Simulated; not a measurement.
**TlCl: distorted cells**

Computed with an electronic-structure code, DFT PBE, scalar-relativistic, plane waves, PAW.

Cutoff 420 eV; k points 8×8×8 on the computed 2-atom cell (Γ-centred); Gaussian smearing, width 0.02 eV; no spin polarisation.

Reference cell:

```xyz
2
Lattice="3.8340 0.0000 0.0000 0.0000 3.8340 0.0000 0.0000 0.0000 3.8340" Properties=species:S:1:pos:R:3 pbc="T T T"
Tl    0.0000    0.0000    0.0000
Cl    1.9170    1.9170    1.9170
```

Each variant moves atoms of this cell by the vectors given, if any (Å), and then applies a symmetric strain (tensor components, Cartesian axes). The reference cell isn't relaxed at this level. Energies are per atom at zero smearing, counted from the lowest variant. Pressure is positive in compression.

1. strain (xx yy zz yz xz xy, %) 2.94 2.94 2.94 0.00 0.00 0.00
2. strain (xx yy zz yz xz xy, %) 4.98 7.32 1.65 0.08 0.97 0.56; moves: Tl1 (0.170, -0.042, -0.179); Cl2 (-0.170, 0.042, 0.179)
3. strain (xx yy zz yz xz xy, %) -3.49 -3.49 -3.49 0.00 0.00 0.00
4. strain (xx yy zz yz xz xy, %) 4.81 4.81 4.81 0.00 0.00 0.00
5. strain (xx yy zz yz xz xy, %) -3.19 2.81 2.81 -3.67 -1.09 -1.09; moves: Tl1 (0.008, 0.106, 0.106); Cl2 (-0.008, -0.106, -0.106)

```json
{"result": "A", "ΔE (meV/atom)": "0.0", "P (GPa)": "-0.72", "largest force (eV/Å)": "0.00", "gap on mesh (eV)": "2.28"}
{"result": "B", "ΔE (meV/atom)": "19.8", "P (GPa)": "1.61", "largest force (eV/Å)": "0.17", "gap on mesh (eV)": "2.01"}
{"result": "C", "ΔE (meV/atom)": "57.5", "P (GPa)": "5.22", "largest force (eV/Å)": "0.00", "gap on mesh (eV)": "1.78"}
{"result": "D", "ΔE (meV/atom)": "12.5", "P (GPa)": "-1.58", "largest force (eV/Å)": "0.00", "gap on mesh (eV)": "2.38"}
{"result": "E", "ΔE (meV/atom)": "13.3", "P (GPa)": "-0.40", "largest force (eV/Å)": "0.08", "gap on mesh (eV)": "2.30"}
```

**Question.** Which variant gave which result?

**Answer.** A is 1, B is 5, C is 3, D is 4, E is 2.

Spin-orbit coupling is left out, which matters for the bands of heavy elements.

Cost: 5 timed runs behind this (PBE single point; inputs of 2 atoms) took 4.5 to 37 s of wall time each (median 9.1 s), on one thread (processor not recorded). Launch command: `dft run input.yaml --threads 1 --pin off --max-ram 1331MiB --backend cpu --events-out ev --progress --plain --runs-dir out`. The program was a development build.
